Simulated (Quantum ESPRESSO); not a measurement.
WO3, 8 atoms in the cell. It takes space group P4/nmm (No. 129, tetragonal). Conventional cell: a = 5.303 Å, b = 5.303 Å, c = 3.935 Å, α = 90.00°, β = 90.00°, γ = 90.00°. W (site symmetry 4mm) has 5 O at 1.73 to 1.89 Å as nearest neighbours. Around O (site symmetry 4mm) lie 1 W at 1.73 Å. O (site symmetry 2/m) has 2 W at 1.89 Å as nearest neighbours. 

| Item | Value |
| --- | --- |
| Program | Quantum ESPRESSO 7.5 |
| Task | single point |
| Functional | PBE |
| Potentials or basis | SSSP 1.3 efficiency PBE |
| Cutoff | 748 eV |
| Density cutoff | 5987 eV |
| k mesh | 5 × 5 × 7 |
| Occupations | fermi-dirac, width 0.05 eV |
| Spin | no spin polarisation |
| Mixing beta | 0.5 |
| Most SCF iterations | 120 |
| SCF threshold | 1.6e-09 Ry |

Potentials or basis: SSSP 1.3 efficiency PBE.

Run with:

```console
$ OMP_NUM_THREADS=1 mpirun -n 2 pw.x -nk 2 -in pw.in > pw.out
```

Hardware: 2 MPI ranks on Intel(R) Xeon(R) 6975P-C (Granite Rapids) (shared host).

Estimate the wall time of this run.

Run time: 49 s on 2 MPI ranks on Intel(R) Xeon(R) 6975P-C (Granite Rapids) (shared host), peak memory 1 GiB a rank. Counts: scf iterations 12, k pools 2, bands 43, k points 24, g dense 116489.
